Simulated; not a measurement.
LiAg, one cell by several methods

```
CELL_PARAMETERS angstrom
3.12274 0.00000 0.00000
0.00000 3.12274 0.00000
0.00000 0.00000 3.12274
ATOMIC_POSITIONS crystal
Li 0.50000 0.50000 0.50000
Ag 0.00000 0.00000 0.00000
```

Atoms are numbered in the order listed.

Conventional cell: a = 3.123 Å, b = 3.123 Å, c = 3.123 Å, α = 90.00°, β = 90.00°, γ = 90.00°. Li (atom 1) has 8 Ag at 2.70 Å as nearest neighbours. Around Ag (atom 2) lie 8 Li at 2.70 Å.

Structure from Materials Project entry mp-2426 (possibly hypothetical), not relaxed further.

Methods: DFT, PBE, PAW with the program's default frozen-core files, scalar-relativistic; DFT, PBE, all-electron LAPW, scalar-relativistic.

For PAW: a Γ-centred 12×12×12 k mesh, Fermi–Dirac smearing of 0.05 eV, cutoff 420 eV, no spin polarisation. LAPW targets a basis error of 1 meV/atom. The runs share mesh, smearing and spin set-up. Plane-wave (PAW) pressures include the program's estimate of the Pulay term.

Stress and pressure are positive in compression.

Levels count from the Fermi level.

PAW results:

```json
{"quantity": "pressure (GPa)", "PAW": "2.32"}
{"quantity": "highest filled level at X (eV)", "PAW": "-1.433"}
{"quantity": "lowest empty level at X (eV)", "PAW": "11.555"}
{"quantity": "highest filled level at R (eV)", "PAW": "-3.478"}
{"quantity": "lowest empty level at R (eV)", "PAW": "4.414"}
{"quantity": "highest filled level at M (eV)", "PAW": "-3.508"}
{"quantity": "lowest empty level at M (eV)", "PAW": "0.028"}
```

Problem. What does all-electron LAPW give for the same quantities?

Solution. 
```
                      quantity    LAPW
                pressure (GPa)    2.33
highest filled level at X (eV)  -1.432
  lowest empty level at X (eV)  11.553
highest filled level at R (eV)  -3.479
  lowest empty level at R (eV)   4.414
highest filled level at M (eV)  -3.509
  lowest empty level at M (eV)   0.028
```

Run times: of two timed runs behind this (inputs of 2 atoms), the shorter needed 2.6 s of wall time and the longer 6.1 s, on one thread (processor not recorded). Launch command: `dft run input.yaml --threads 1 --pin off --max-ram 2048MiB --backend cpu --events-out ev --progress --plain --runs-dir out`. The program was a development build.
